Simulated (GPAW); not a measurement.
SrFeO3 and the effect of the Hubbard U on Fe d

```
CELL_PARAMETERS angstrom
3.82881 0.00000 0.00000
0.00000 3.82881 0.00000
0.00000 0.00000 3.82881
ATOMIC_POSITIONS crystal
Sr 0.00000 0.00000 0.00000
Fe 0.50000 0.50000 0.50000
O 0.50000 0.50000 0.00000
O 0.50000 0.00000 0.50000
O 0.00000 0.50000 0.50000
```

The cell is a database's computed one, not the measured one.

Kept alike: task band structure; functional PBEsol; k mesh 6 × 6 × 6; occupations fermi-dirac, width 0.05 eV; collinear spin, ferromagnetic start. Program: GPAW, PAW data sets generated for this functional, cutoff 800 eV. The mesh is that of the run's cell of 5 atoms. No spin-orbit coupling.

| run | pressure (GPa) | largest site moment (μB) |
| --- | --- | --- |
| A | -0.62 | 3.19 |
| B | 2.53 | 3.60 |
| C | -3.63 | 2.75 |
| D | 6.64 | 3.98 |
| E | 10.05 | 4.19 |
| F | 1.32 | 3.45 |
| G | 3.67 | 3.73 |

Pressure is positive in compression; the values hold the error of the finite cutoff, so their zero can differ a little from the energy's minimum. For a metal such a mesh leaves the last digits unconverged. How U acts hangs on the program's projectors. The runs hold the magnetic state that their start led to, which needn't be the lowest. Site moments count inside each atom's sphere or projector.

Problem. The runs differ in the Hubbard U on Fe d alone: 0; 1; 2; 3; 4; 6; 8 eV. Which run is which?

Solution. Run A is 1 eV; run B is 3 eV; run C is 0 eV; run D is 6 eV; run E is 8 eV; run F is 2 eV; run G is 4 eV. The pressure rises from -3.63 to 10.05 GPa between 0 and 8 eV. U localises the shell and weakens its bonds, so the cell pushes outwards. The largest site moment rises from 2.75 to 4.19 μB between 0 and 8 eV. U favours whole occupations of the shell, which as a rule raises the local moment.

Wall time of the runs with 5 atoms in the input: PBEsol band structure, 6 min; PBEsol+U band structure (6 runs), 5.6 to 6.3 min each. They ran on one thread of Intel Xeon at 2.5 GHz (Skylake/Cascade Lake). This isn't a like-for-like benchmark. The hosts were shared with other jobs.
